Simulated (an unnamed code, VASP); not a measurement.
One calculation of HfS2, two programs

The input INCAR:

```
SYSTEM = HfS2
ALGO = Fast ; EDIFF = 1E-7
ENCUT = 520 ; GGA = PE
ISIF = 2 ; ISMEAR = 0
LASPH = .TRUE. ; LCHARG = .FALSE.
LREAL = .FALSE. ; LWAVE = .FALSE.
NELM = 80 ; PREC = Accurate
SIGMA = 0.011
```

Contents of KPOINTS:

```
k-points
0
G
  8 8 5
  0 0 0
```

The input POSCAR:

```
HfS2
1.0
    3.6396641800      0.0000000000      0.0000000000
   -1.8198320900      3.1520416411      0.0000000000
    0.0000000000      0.0000000000      6.0555624700
Hf S
1 2
Direct
    0.0000000000      0.0000000000      0.0000000000
    0.3333333333      0.6666666667      0.2360479500
    0.6666666667      0.3333333333      0.7639520500
```

The input input.yaml:

```yaml
crystal:
  lattice:
    - [3.63966418, 0.0, 0.0]
    - [-1.81983209, 3.1520416411, 0.0]
    - [0.0, 0.0, 6.05556247]
  atoms:
    - { symbol: Hf, position: [0.0, 0.0, 0.0] }
    - { symbol: S, position: [0.3333333333, 0.6666666667, 0.23604795] }
    - { symbol: S, position: [0.6666666667, 0.3333333333, 0.76395205] }
hamiltonian:
  xc: pbe
  pseudopotentials: { kind: paw }
kpoints:
  mp_grid: { grid: [8, 8, 5] }
scf:
  occupations: { method: gaussian, width: 0.011 }
output:
  forces: true
  stress: true
  eigenvalues: true
```

The cell is a database's computed one.

Alike in both runs: task single point; functional PBE; k mesh 8 × 8 × 5; occupations gaussian, width 0.011 eV; no spin polarisation.

```csv
,VASP,unnamed code
version,VASP 6.6.1,unnamed code
potentials or method,"VASP PAW PBE potentials, release 64 (Hf_pv, S)",unnamed-code PAW
plane-wave cutoff (eV),520,420
valence electrons in the cell,22,38
```

|  | VASP | unnamed code | unnamed code less VASP |
| --- | --- | --- | --- |
| gap on the k mesh at the Fermi level (eV) | 1.22 | 1.20 | -0.017 |
| least direct gap on the mesh (eV) | 1.93 | 1.92 | -0.012 |
| pressure (GPa) | 1.3 | 1.9 | +0.56 |
| largest component of the traceless stress (GPa) | 0.65 | 0.56 | -0.087 |
| rms of the force components (eV/Å) | 0.070 | 0.102 | +0.0316 |

Atom by atom the forces differ by 0.032 eV/Å (rms over components). The functional is the same, so the differences come from potentials, cutoffs and numerics. The two sets of potentials don't hold the same shells in valence.

Caveats: spin-orbit coupling is left out, which moves the levels of the heavy elements; this functional lacks dispersion, which binds the layers, so the pressure and a relaxed spacing across them are unreliable; an odd mesh through Γ misses points on the zone boundary, where band edges often lie (VASP); odd divisions of the mesh miss points on the zone boundary, where band edges often lie, so the gap on the mesh can be too wide (unnamed code). As with any semilocal functional, this PBE gap is likely too small.

Cost of the runs:

- unnamed code: 8.5 s of wall time on 2 threads of an Intel Xeon at 2.5 GHz (Skylake/Cascade Lake), started by `dft run input.yaml --threads 2 --pin off --max-ram 5632MiB --backend cpu --events-out ev --progress --plain --runs-dir out`.

Each run was timed once on a host shared with other jobs, which can slow it. A time includes anything else that the run computed. The unnamed code was a development build. These times show the scale of the cost.
